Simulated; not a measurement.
**TaRu under changes of volume**

One of the cells (16.122 Å³/atom); the others are scaled copies at fixed shape and fractional positions:

```xyz
2
Lattice="1.6541 -2.3416 0.0000 1.6541 2.3416 0.0000 0.0000 0.0000 4.1624" Properties=species:S:1:pos:R:3 pbc="T T T"
Ta    1.6541    0.0000    2.0812
Ru    0.0000    0.0000    0.0000
```

The cell comes from a database or a generator and needn't be the stable form of this composition.

```yaml
Program: an electronic-structure code
Functional: PBEsol
Potentials_or_basis: all-electron LAPW, scalar-relativistic
Cutoff: 318 eV (chosen from the basis error)
Basis_error_allowed: 0.0005 eV/atom
k_mesh: 10 × 10 × 7
Occupations: fermi-dirac, width 0.05 eV
Spin: no spin polarisation
```

| volume (Å³/atom) | energy over the lowest point (meV/atom) | pressure (GPa) |
| --- | --- | --- |
| 15.155 | 8.28 | 7.2 |
| 15.477 | 0.00 | 1.3 |
| 15.800 | 2.97 | -4.0 |
| 16.122 | 16.00 | -8.7 |
| 16.445 | 38.03 | -12.9 |
| 16.767 | ? | ? |
| 17.090 | 105.40 | -20.1 |

Task: What does the run at 16.767 Å³/atom give?

Result: Energy over the lowest point 68.12 meV/atom; pressure -16.7 GPa.

Worked out: A Birch-Murnaghan fit of order 3 (a polynomial in V^(-2/3)) to the other rows has its minimum at 15.55 Å³/atom with B0 = V·E''(V) = 263 GPa and B' = 4.4 at fixed shape and positions, which overstates the stiffness. It gives 68.07 meV/atom at 16.767 Å³/atom, against the run's 68.12, and -dE/dV = -16.8 GPa, against -16.7.

Energies are extrapolated to zero smearing.

Cost: 7 timed runs behind this (PBEsol single point; inputs of 2 atoms) needed 71 to 73 s of wall time each (median 72 s), on one thread of Arm Neoverse V2. Launch command: `dft run input.yaml --threads 1 --pin off --max-ram 3072MiB --backend cpu --events-out ev --progress --plain --runs-dir out`. The hosts were shared, so the times are rough. The program was a development build.
